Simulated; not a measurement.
# ThPb3 and YPb3: one element swapped

```
Pb Th
1.0
     4.92231    0.00000    0.00000
     0.00000    4.92231    0.00000
     0.00000    0.00000    4.92231
Pb Th
3 1
Direct
  0.00000 0.50000 0.50000
  0.50000 0.00000 0.50000
  0.50000 0.50000 0.00000
  0.00000 0.00000 0.00000
```

All energies were calculated with an electronic-structure code (PBE; 420 eV; 7×7×7 Γ-centred mesh; fermi-dirac occupations of width 0.100 eV). Spin: none. Single points at fixed atoms.

Now every Th is replaced by Y on the same fractional sites, and the cell goes from 29.82 to 28.40 Å³ an atom (a = 4.843 Å, b = 4.843 Å, c = 4.843 Å, α = 90.00°, β = 90.00°, γ = 90.00°; 7×7×7 Γ-centred mesh, fermi-dirac occupations of width 0.100 eV).

**Question.** What changes?

**Answer.** The runs give:

```
                  quantity   ThPb3    YPb3
            pressure (GPa)     0.0     1.8
formation energy (eV/atom)  -0.231  -0.297
```

Mean Bader charges in e: Th +1.36 becomes Y +1.41; Pb -0.45 → -0.47. Y is about as electronegative as Th (Pauling 1.22 against 1.30), and the charges barely move. Neither shows a clear gap on its mesh.

Origins: ThPb3, a known structure type with other elements put in, at an estimated volume; YPb3, a database entry at a slightly scaled volume. An invented cell need not be a known compound.

Caveats: atoms and cells are not relaxed; pressure is positive in compression; a dash marks a value that doesn't apply or isn't given.

Time and hardware: of two timed runs behind this (inputs of 4 atoms), the shorter took 14 s of wall time and the longer 20 s, on one thread (processor not recorded). The program was a development build.
